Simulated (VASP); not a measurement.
Set up this calculation in VASP 6.6.1, as the native input.

```yaml
Task: single point
Functional: PBE
Potentials_or_basis: VASP PAW PBE potentials, release 64 (In_d, As)
Cutoff: 520 eV
k_mesh: 7 × 7 × 4
Occupations: gaussian, width 0.018 eV
Spin: no spin polarisation
Further_INCAR_settings: ALGO = Normal; EDIFF = 1e-07; NBANDS = 26
```

The structure of InAs lies in POSCAR:

```
InAs
1.0
    4.3113997005      0.0000000000      0.0000000000
   -2.1556998503      3.7337816665      0.0000000000
    0.0000000000      0.0000000000      7.0887855800
In As
2 2
Direct
    0.3333333333      0.6666666667      0.0005881400
    0.6666666667      0.3333333333      0.5005881400
    0.3333333333      0.6666666667      0.3749118600
    0.6666666667      0.3333333333      0.8749118600
```

Measurements of this composition are mostly on another form, of space group No. 216.

The input as run:

INCAR

```
PREC     = Accurate       # precision mode
ENCUT    = 520            # plane-wave cutoff, eV
EDIFF    = 1E-7           # SCF threshold, eV
ISMEAR   = 0              # smearing method
SIGMA    = 0.018000000000000002 # smearing width, eV
LREAL    = F              # projectors in reciprocal space
LASPH    = T              # aspherical terms in the spheres
NELM     = 60             # most SCF steps
ALGO     = Normal         # electronic algorithm
ISIF     = 2              # what is computed and relaxed
LWAVE    = F              # write WAVECAR
LCHARG   = F              # write CHGCAR
GGA      = PE             # functional
NBANDS   = 26             # bands
```

KPOINTS

```
Automatic mesh
0
Gamma
  7 7 4
```

Potentials or basis: VASP PAW PBE potentials, release 64 (In_d, As).

Run with:

```sh
$ cat potpaw_PBE.64/In_d/POTCAR potpaw_PBE.64/As/POTCAR > POTCAR
$ mpirun -np 1 vasp_std > vasp.out
```

It gave:

```
Pressure               : 2.0 GPa
Largest force          : 0.010 eV/Å
Band gap on the k mesh : none (metal or under the smearing width)
```

Caveat: this crystal is a semiconductor, whose small gap the functional closes, so the metal is an error of the method.

It took 95 s on 1 thread of Intel(R) Xeon(R) Platinum 8259CL CPU @ 2.50GHz (Skylake/Cascade Lake), on a shared host, peak memory 0.25 GiB.
